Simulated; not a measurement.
Work and stress of cleavage in GaN

Level of theory: DFT PBE, scalar-relativistic, plane waves, PAW. Settings: plane waves to 420 eV, k-mesh 13×13×3 (Γ-centred), Gaussian smearing 0.05 eV. No spin polarisation. Energies are free energies at this smearing, counted from the undisturbed cell; pressure is positive in compression.

The undisturbed cell (relaxed at this level; this rock-salt form isn't the usual structure):

```xyz
12
Lattice="2.1341 -2.1341 0.0000 2.1341 0.0000 -2.1341 8.5365 8.5365 8.5365" Properties=species:S:1:pos:R:3 pbc="T T T"
Ga    3.2012    3.2012    3.2012
Ga    3.2012    1.0671    1.0671
Ga    7.4695    3.2012    3.2012
Ga    7.4695    7.4695    7.4695
Ga    7.4695    5.3353    5.3353
Ga    3.2012   -1.0671   -1.0671
N     5.3353    1.0671    1.0671
N     1.0671    1.0671    1.0671
N     5.3353    3.2012    3.2012
N     9.6036    5.3353    5.3353
N     5.3353    5.3353    5.3353
N     9.6036    7.4695    7.4695
```

The cut lies on the cell's a–b face, a (1 1 1) plane (indices in the standard cell, whose axes needn't be the Cartesian ones shown) of area 7.89 Å², between layers 1.23 Å apart. Vector c is lengthened by d along the normal with the atoms' Cartesian places fixed: one unrelaxed cut a cell. The traction is positive where the two halves pull on each other.

| d (Å) | energy (J/m²) | traction (GPa) |
| --- | --- | --- |
| -0.30 | 1.35 | -94.8 |
| 0.00 | 0.00 | 0.0 |
| 0.25 | 0.68 | 47.7 |
| 0.50 | 2.11 | 62.4 |
| 1.00 | 4.92 | 46.0 |
| 1.50 | 6.64 | 23.4 |
| 2.00 | 7.40 | 9.3 |
| 3.00 | 7.85 | 1.9 |
| 6.00 | 8.02 | 0.2 |

Problem. What are the work of separation and the cleavage stress, and do they fit the universal binding curve?

Solution. The energy levels off near W ≈ 8.02 J/m² (the traction is down to 0.2 GPa), the energy of the two unrelaxed faces, 4.01 J/m² each on average. The largest sampled traction is 62.4 GPa at d = 0.50 Å, and a parabola through it and its two neighbours peaks at σ_max ≈ 64.0 GPa, d ≈ 0.62 Å. The curve E = W[1 − (1 + d/ℓ)exp(−d/ℓ)] peaks in traction at d = ℓ with σ_max = W/(eℓ); with 1 J/m² per Å = 10 GPa this W and σ_max give ℓ = 0.46 Å. A parabola through that curve at the same three d peaks at 0.55 Å, against 0.62 Å here, a fair fit. The cut parts unlike faces (N and Ga); in an ionic crystal that makes them polar, and the energy then depends on the thickness of the slab. The opened faces are metallic here, and spin polarisation, left out, could lower W. Real crystals break at far lower stress, because cracks concentrate it, and on the plane of lowest W, which needn't be this one.

The cut is rigid; relaxing the faces lowers these energies and usually the stresses.

The gap closes along the scan, which can put kinks into the curve.

Cost: 9 runs of about 10 core-minutes in all, on Arm Neoverse V1 (shared hosts).